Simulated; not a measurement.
How far is PAW off for CaPd5?

```
Ca Pd
1.0
     5.14700    0.00000    0.00000
    -2.57350    4.45743    0.00000
     0.00000    0.00000    4.22400
Ca Pd
1 5
Cartesian
  0.0000 0.0000 0.0000
  2.5735 0.0000 2.1120
  1.2867 2.2287 2.1120
  -1.2867 2.2287 2.1120
  0.0000 2.9716 0.0000
  2.5735 1.4858 0.0000
```

Atoms are numbered in the order listed.

The cell comes from COD entry 1527060, which wasn't checked; take it as a given geometry.

Spin polarisation is left out, and whether a magnetic state lies lower isn't shown here.

Methods: DFT, PBE, PAW with the program's default frozen-core files, scalar-relativistic; DFT, PBE, all-electron LAPW, scalar-relativistic.

For PAW: a Γ-centred 7×7×7 k mesh, Fermi–Dirac smearing of 0.05 eV, cutoff 420 eV, no spin polarisation. LAPW targets a basis error of 1 meV/atom. The runs share mesh, smearing and spin set-up. Plane-wave (PAW) pressures include the program's estimate of the Pulay term.

Stress and pressure are positive in compression.

Levels count from the Fermi level.

PAW results:

```
                      quantity     PAW
                pressure (GPa)   21.79
               stress xx (GPa)   19.55
               stress zz (GPa)   26.26
highest filled level at A (eV)  -0.447
  lowest empty level at A (eV)   0.352
highest filled level at K (eV)  -0.180
  lowest empty level at K (eV)   0.300
highest filled level at Γ (eV)  -1.043
  lowest empty level at Γ (eV)   0.299
```

Problem. What does all-electron LAPW give for the same quantities?

Solution. 
```csv
quantity,LAPW
pressure (GPa),21.76
stress xx (GPa),19.52
stress zz (GPa),26.22
highest filled level at A (eV),-0.445
lowest empty level at A (eV),0.352
highest filled level at K (eV),-0.179
lowest empty level at K (eV),0.301
highest filled level at Γ (eV),-1.046
lowest empty level at Γ (eV),0.300
```

Run times: of two timed runs behind this (inputs of 6 atoms), the shorter took 24 s of wall time and the longer 93 s, on 2 threads (processor not recorded). The program was a development build.
